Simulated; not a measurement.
# Calculated with an electronic-structure code: AlAu, vacancy hop by nudged elastic band

input.yaml:

```yaml
crystal:
  lattice:
    - [6.374766, 0.0, 0.0]
    - [0.0, 6.63116, 0.0]
    - [-0.345125, 0.0, 6.291194]
  atoms:
    - { symbol: Al, position: [0.31901312, 0.12158058, 0.92326424] }
    - { symbol: Al, position: [0.68919088, 0.37415351, 0.07341985] }
    - { symbol: Au, position: [0.4707691, 0.12066765, 0.30775002] }
    - { symbol: Au, position: [0.00755578, 0.12451056, 0.18768515] }
    - { symbol: Au, position: [0.99080838, 0.37539309, 0.81527964] }
    - { symbol: Al, position: [0.82454486, 0.12175372, 0.55121055] }
    - { symbol: Al, position: [0.17843922, 0.37890121, 0.44675435] }
    - { symbol: Al, position: [0.323445, 0.62339473, 0.92144507] }
    - { symbol: Al, position: [0.68004051, 0.87682764, 0.08378726] }
    - { symbol: Au, position: [0.47083723, 0.62269091, 0.30851208] }
    - { symbol: Au, position: [0.52800275, 0.88221703, 0.68767385] }
    - { symbol: Au, position: [0.0054743, 0.61714337, 0.18933777] }
    - { symbol: Au, position: [0.9928821, 0.8756934, 0.81482398] }
    - { symbol: Al, position: [0.82420285, 0.62334628, 0.54915595] }
    - { symbol: Al, position: [0.17969226, 0.8723166, 0.45594607] }
kpoints:
  mp_grid: { grid: [2, 2, 2] }
magnetization:
  spin_polarized: false
scf:
  occupations: { method: fermi_dirac, width: 0.1 }
hamiltonian:
  pseudopotentials: { kind: paw }
  xc: pbe
basis:
  ecutwfc: 420
neb:
  images: 3
  relax_end_points: true
  climbing: true
  f_tol: 0.1
  max_iterations: 40
  order_check: false
  final_atoms:
    - { symbol: Al, position: [0.31901312, 0.12158058, 0.92326424] }
    - { symbol: Al, position: [0.68919088, 0.37415351, 0.07341985] }
    - { symbol: Au, position: [0.4707691, 0.12066765, 0.30775002] }
    - { symbol: Au, position: [0.00755578, 0.12451056, 0.18768515] }
    - { symbol: Au, position: [0.99080838, 0.37539309, 0.81527964] }
    - { symbol: Al, position: [0.82454486, 0.12175372, 0.55121055] }
    - { symbol: Al, position: [0.17843922, 0.37890121, 0.44675435] }
    - { symbol: Al, position: [0.323445, 0.62339473, 0.92144507] }
    - { symbol: Al, position: [0.68004051, 0.87682764, 0.08378726] }
    - { symbol: Au, position: [0.47083723, 0.62269091, 0.30851208] }
    - { symbol: Au, position: [0.52869767, 1.37620477, 0.69407104] }
    - { symbol: Au, position: [0.0054743, 0.61714337, 0.18933777] }
    - { symbol: Au, position: [0.9928821, 0.8756934, 0.81482398] }
    - { symbol: Al, position: [0.82420285, 0.62334628, 0.54915595] }
    - { symbol: Al, position: [0.17969226, 0.8723166, 0.45594607] }
```

Run with:

```bash
dft run input.yaml --threads 4 --pin off --max-ram 8192MiB --backend cpu --events-out ev --progress --plain --runs-dir out
```

Origin of the cell: a database entry, scaled a little.

The cell is 1×2×1 cells of AlAu with one Au taken out; atom 11 (Au) hops into the empty site, 3.28 Å away before the end points are relaxed. All atoms were shaken by about 0.02 Å first.

Output (shortened):

```
Warning: neb: disabling space-group detection — the band's intermediate images generally break the endpoint symmetry, so no spatial operation reduces the k-mesh or symmetrises the density, ex […]
Pseudopotentials: kind: paw
Pseudopotential: Al, paw, valence charge 3, recommended cutoff 420 eV (normal), Al.paw
Pseudopotential: Au, paw, valence charge 19, recommended cutoff 420 eV (normal), Au.paw
Functional definition: PBE
  exchange = pbe_x(kappa = kappa, mu = beta*pi^2/3)
  correlation = pbe_c(beta = beta)
parallel-image band execution: 3 concurrent image workers
NEB image 0
Crystal: 15 atoms, lattice volume = 265.942 Å³
Basis set: ecut = 420 eV, 5211 PW (Γ), exchange–correlation on 90×90×90 points (8 copies of the dense FFT grid, shifted against one another)
Bands: 95, of which v1, the nominal top of the filled ones, is band 79 counted from 1 (78 counted from 0)
[… 6 lines left out …]
Initial density: superposition of atomic densities (neutral atoms: chi_scale 0, normalization atom), corrected by the library's trained network
Functional: x = pbe(κ = 0.804, μ = 0.219515), c = pbe(β = 0.066725)
SCF iter   1: F=—  HF=-96349.544341 eV  Δρ=3.34e-3  dr2=3.49e-2  defer=12
SCF iter   2: F=—  HF=-96349.543435 eV  Δρ=1.91e-3  dr2=1.35e-2  defer=14
SCF iter   3: F=—  HF=-96349.542127 eV  Δρ=3.84e-4  dr2=1.42e-3  defer=14
[… 3 lines left out …]
SCF iter   7: F=—  HF=-96349.541772 eV  Δρ=1.35e-5  dr2=8.48e-7  defer=14
SCF iter   8: F=—  HF=-96349.541772 eV  Δρ=4.70e-6  dr2=1.03e-7  defer=14
SCF iter   9: F=-96349.541772 eV  HF=-96349.541772 eV  Δρ=1.56e-6  dr2=1.28e-8
NEB iter   1: max|band force component| = 1.380e1 eV/Å  barrier→ = 7.5946 eV  barrier← = 7.5947 eV  Δτ_max = 0.1984 Å  (48 SCF iters)
NEB iter   2: max|band force component| = 7.252e0 eV/Å  barrier→ = 4.5403 eV  barrier← = 4.5403 eV  Δτ_max = 0.2000 Å  (27 SCF iters)
NEB iter   3: max|band force component| = 3.317e0 eV/Å  barrier→ = 2.5128 eV  barrier← = 2.5128 eV  Δτ_max = 0.1985 Å  (24 SCF iters)
NEB iter   4: max|band force component| = 4.855e-1 eV/Å  barrier→ = 1.8457 eV  barrier← = 1.8457 eV  CI = image 2  Δτ_max = 0.1000 Å  (25 SCF iters)
NEB iter   5: max|band force component| = 3.943e-1 eV/Å  barrier→ = 1.7544 eV  barrier← = 1.7544 eV  CI = image 2  Δτ_max = 0.0811 Å  (24 SCF iters)
NEB iter   6: max|band force component| = 3.723e-1 eV/Å  barrier→ = 1.7229 eV  barrier← = 1.7230 eV  CI = image 2  Δτ_max = 0.1095 Å  (22 SCF iters)
NEB iter   7: max|band force component| = 4.489e-1 eV/Å  barrier→ = 1.6951 eV  barrier← = 1.6952 eV  CI = image 2  Δτ_max = 0.0551 Å  (22 SCF iters)
NEB iter   8: max|band force component| = 3.455e-1 eV/Å  barrier→ = 1.6780 eV  barrier← = 1.6780 eV  CI = image 2  Δτ_max = 0.1094 Å  (21 SCF iters)
NEB iter   9: max|band force component| = 1.431e-1 eV/Å  barrier→ = 1.6553 eV  barrier← = 1.6553 eV  CI = image 2  Δτ_max = 0.0494 Å  (22 SCF iters)
NEB iter  10: max|band force component| = 4.395e-2 eV/Å  barrier→ = 1.6481 eV  barrier← = 1.6481 eV  CI = image 2  Δτ_max = 0.0864 Å  (21 SCF iters)
[… 7 lines left out …]
NEB iter  18: max|band force component| = 1.343e-1 eV/Å  barrier→ = 1.4767 eV  barrier← = 1.4767 eV  CI = image 2  Δτ_max = 0.0866 Å  (21 SCF iters)
NEB iter  19: max|band force component| = 1.432e-1 eV/Å  barrier→ = 1.4575 eV  barrier← = 1.4575 eV  CI = image 2  Δτ_max = 0.1723 Å  (21 SCF iters)
NEB iter  20: max|band force component| = 1.712e-1 eV/Å  barrier→ = 1.4121 eV  barrier← = 1.4121 eV  CI = image 2  Δτ_max = 0.1977 Å  (23 SCF iters)
NEB iter  21: max|band force component| = 1.822e-1 eV/Å  barrier→ = 1.3497 eV  barrier← = 1.3497 eV  CI = image 2  Δτ_max = 0.1986 Å  (24 SCF iters)
NEB iter  22: max|band force component| = 2.273e-1 eV/Å  barrier→ = 1.3069 eV  barrier← = 1.3069 eV  CI = image 2  Δτ_max = 0.0998 Å  (25 SCF iters)
NEB iter  23: max|band force component| = 2.778e-1 eV/Å  barrier→ = 1.3106 eV  barrier← = 1.3106 eV  CI = image 2  Δτ_max = 0.0995 Å  (22 SCF iters)
NEB iter  24: max|band force component| = 2.228e-1 eV/Å  barrier→ = 1.2846 eV  barrier← = 1.2846 eV  CI = image 2  Δτ_max = 0.1969 Å  (21 SCF iters)
NEB iter  25: max|band force component| = 1.675e-1 eV/Å  barrier→ = 1.2586 eV  barrier← = 1.2586 eV  CI = image 2  Δτ_max = 0.1241 Å  (25 SCF iters)
NEB iter  26: max|band force component| = 1.028e-1 eV/Å  barrier→ = 1.2595 eV  barrier← = 1.2596 eV  CI = image 2  Δτ_max = 0.0627 Å  (22 SCF iters)
NEB iter  27: max|band force component| = 5.982e-2 eV/Å  barrier→ = 1.2501 eV  barrier← = 1.2501 eV  CI = image 2  Δτ_max = 0.0000 Å  (22 SCF iters)
--- NEB band (5 images, 27 band iterations, 630 SCF iterations, 69 more in tests of the images' electronic states and relaxations of end points) ---
  forward barrier  = 1.250060 eV
  backward barrier = 1.250076 eV
  lagrangian_above_aufbau_ev (what the smearing adds, to first order; not taken off the barriers): saddle image -0.056044 eV, end points -0.067743 and -0.067493 eV
  climbing image's point = of an order that was not read
  energies are F+E_penalty+E_count in eV, relative to image 0
  image     s (Å)  Δ vs image 0  max|band force component| (eV/Å)
      0    0.0000      0.000000                                 —
      1    1.6460      0.660084                          4.185e-2
  *   2    3.2920      1.250060                          4.733e-2
      3    5.0515      0.823657                          5.982e-2
      4    6.8111     -0.000017                                 —
```

The converged band:

```
image  path over all atoms (Å)  ΔF (eV)  Au x     y  z (Å)
    0                     0.00    0.000  3.09  5.80   4.39
    1                     1.65    0.660  3.40  6.32   4.61
    2                     3.29    1.250  3.85  7.27   5.10
    3                     5.05    0.824  3.45  8.46   4.68
    4                     6.81    0.000  3.09  9.11   4.39
```

Relaxed start, forces in eV/Å:

```xyz
15
Lattice="6.375 0.000 0.000 0.000 6.631 0.000 -0.345 0.000 6.291" Properties=species:S:1:pos:R:3:forces:R:3 pbc="T T T" image=0
Al    1.821    1.020    5.675    0.002   -0.005   -0.001
Al    4.341    2.481    0.409    0.006   -0.001    0.016
Au    2.889    0.899    1.986    0.000    0.008    0.004
Au   -0.025    0.790    1.205   -0.002   -0.003    0.001
Au    6.063    2.482    5.099   -0.006   -0.006   -0.009
Al    4.977    0.876    3.465   -0.001   -0.006   -0.002
Al    1.016    2.480    2.922    0.008    0.001   -0.007
Al    1.821    3.941    5.675    0.002    0.005   -0.003
Al    4.280    5.795    0.554   -0.008    0.002   -0.010
Au    2.887    4.060    1.988    0.002   -0.004    0.000
Au    3.094    5.795    4.389    0.003    0.003   -0.002
Au   -0.025    4.171    1.205   -0.001   -0.001    0.000
Au    6.098    5.796    5.098    0.000    0.000    0.003
Al    4.977    4.085    3.463   -0.001    0.007    0.000
Al    0.976    5.796    2.894   -0.003    0.001    0.010
```

Highest image (2), forces in eV/Å:

```xyz
15
Lattice="6.375 0.000 0.000 0.000 6.631 0.000 -0.345 0.000 6.291" Properties=species:S:1:pos:R:3:forces:R:3 pbc="T T T" image=2
Al    1.449    0.798    4.931    0.006   -0.008    0.019
Al    3.969    2.338    0.665    0.006   -0.011   -0.009
Au    2.873    0.594    2.331   -0.008    0.006   -0.012
Au    0.364    1.016    0.910    0.015   -0.034    0.026
Au    6.098    2.707    4.774    0.017   -0.001    0.023
Al    5.246    1.140    3.005    0.014   -0.006   -0.035
Al    1.344    2.631    2.810    0.015    0.030   -0.006
Al    1.697    4.204    5.740   -0.006   -0.039   -0.009
Al    4.729    5.933    0.897   -0.014    0.027   -0.013
Au    3.000    4.344    1.976   -0.007   -0.008   -0.004
Au    3.849    7.268    5.104    0.030   -0.011   -0.009
Au   -0.248    3.803    1.090   -0.011    0.010    0.024
Au    6.086    5.606    4.886   -0.017   -0.011    0.021
Al    3.963    4.093    4.357   -0.034    0.049    0.008
Al    0.771    5.630    2.570   -0.006    0.007   -0.023
```

Relaxed end, forces in eV/Å:

```xyz
15
Lattice="6.375 0.000 0.000 0.000 6.631 0.000 -0.345 0.000 6.291" Properties=species:S:1:pos:R:3:forces:R:3 pbc="T T T" image=4
Al    1.823    0.622    5.679   -0.010   -0.007   -0.010
Al    4.277    2.477    0.556    0.004    0.000   -0.003
Au    2.888    0.741    1.990   -0.001   -0.004    0.006
Au   -0.024    0.856    1.207   -0.003    0.005    0.001
Au    6.097    2.477    5.101    0.002    0.000    0.003
Al    4.977    0.770    3.464    0.007   -0.010    0.007
Al    0.978    2.478    2.900   -0.015   -0.003   -0.008
Al    1.822    4.332    5.680   -0.009    0.008   -0.011
Al    4.343    5.793    0.416    0.010    0.001    0.006
Au    2.889    4.214    1.990   -0.003    0.004    0.007
Au    3.092    9.109    4.392    0.011    0.000   -0.004
Au   -0.024    4.100    1.206   -0.001   -0.004    0.002
Au    6.062    5.794    5.100    0.000   -0.001   -0.010
Al    4.978    4.184    3.465    0.004    0.012    0.007
Al    1.013    5.793    2.921    0.004    0.000    0.006
```

Barrier of this path: 1.25 eV forwards, 1.25 eV backwards, after 27 band iterations.

Caveats: no moments, though an odd count or open d shells may carry them; no spin-orbit coupling, though heavy elements are present; the highest image isn't shown to be the top of the path; the k mesh is coarse if the cell is a metal; a small cell with a neutral vacancy and no spin, whose shape can make like sites unlike; the cell is held at a rescaled volume, and strain moves barriers; the hop was drawn among near neighbours and need not be the easiest path; few images and a loose tolerance, and neither the top nor the ends were tested for their order.

Time: 5.8 min on 4 threads of Arm Neoverse V1 (shared host), peak memory 1.3 GiB, from the program's own first density.
